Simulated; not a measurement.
**A run on BaTeMo2O9**

```yaml
crystal:
  lattice:
    - [5.5346, 0.0, 0.0]
    - [0.0, 7.4562, 0.0]
    - [-0.1382990818, 0.0, 8.8331174001]
  atoms:
    - { symbol: Ba, position: [0.27776, 0.7445, 0.067206] }
    - { symbol: Ba, position: [0.72224, 0.2445, 0.932794] }
    - { symbol: Te, position: [0.61819, 0.51462, 0.425833] }
    - { symbol: Te, position: [0.38181, 0.01462, 0.574167] }
    - { symbol: Mo, position: [0.22569, 0.27524, 0.22768] }
    - { symbol: Mo, position: [0.77431, 0.77524, 0.77232] }
    - { symbol: Mo, position: [0.79217, 0.95108, 0.32593] }
    - { symbol: Mo, position: [0.20783, 0.45108, 0.67407] }
    - { symbol: O, position: [0.2899, 0.4313, 0.4392] }
    - { symbol: O, position: [0.7101, 0.9313, 0.5608] }
    - { symbol: O, position: [0.5395, 0.7318, 0.3326] }
    - { symbol: O, position: [0.4605, 0.2318, 0.6674] }
    - { symbol: O, position: [0.5472, 0.5946, 0.6309] }
    - { symbol: O, position: [0.4528, 0.0946, 0.3691] }
    - { symbol: O, position: [0.5038, 0.3952, 0.1895] }
    - { symbol: O, position: [0.4962, 0.8952, 0.8105] }
    - { symbol: O, position: [0.0152, 0.4316, 0.1644] }
    - { symbol: O, position: [0.9848, 0.9316, 0.8356] }
    - { symbol: O, position: [0.2227, 0.1182, 0.082] }
    - { symbol: O, position: [0.7773, 0.6182, 0.918] }
    - { symbol: O, position: [0.9716, 0.1531, 0.3596] }
    - { symbol: O, position: [0.0284, 0.6531, 0.6404] }
    - { symbol: O, position: [0.0194, 0.7937, 0.3334] }
    - { symbol: O, position: [0.9806, 0.2937, 0.6666] }
    - { symbol: O, position: [0.7203, 0.9651, 0.1337] }
    - { symbol: O, position: [0.2797, 0.4651, 0.8663] }
kpoints:
  mp_grid: { grid: [4, 3, 3] }
scf:
  occupations: { method: fermi_dirac, width: 0.02 }
hamiltonian:
  xc: pbe
  pseudopotentials: { kind: paw, source: jth }
output:
  forces: true
  stress: true
  populations: true
  efg:
    quadrupole_moments_barn: { Ba: 0.236, Mo: -0.022, O: -0.02558 }
    contact_densities: true
```

```sh
dft run input.yaml --threads 1 --pin off --max-ram 3072MiB --backend cpu --events-out ev --progress --plain --runs-dir out
```

**Question.** What happens when this input is run?

**Answer.** It stops for lack of memory under the cap. The program says:

```
memory limit exceeded: the `scf loop` phase needs 3.49 GiB against the run's memory maximum of 3.00 GiB; largest carriers: wavefunctions 1.64 GiB, eigensolver slots 0.48 GiB, ion tables 0.33 GiB, unmodelled-tail allowance 0.28 GiB, density mixer 0.23 GiB …
```

Against a sound input the change was `hamiltonian.pseudopotentials`: {kind: paw} → {kind: paw, source: jth}.

With the sound settings the run converges and gives V_zz (10²¹ V/m²) Ba 8.19 (η 0.39), Te -46.2 (η 0.34), Mo5 5.48 (η 0.29), Mo7 6.22 (η 0.82), O9 8.43 (η 0.98), O11 10.83 (η 0.50), among others; a site carries the number of its first atom in the input. The calculated pressure of 6 GPa (PBE) comes partly from the unrelaxed atoms: it is 3.0 GPa once they are relaxed in the same cell. The largest force is 0.9 eV/Å, so the atoms aren't at the calculated equilibrium and relaxing them would move these values. Without spin–orbit coupling the gradients at and beside Te can be off by some per cent, at some sites by more.
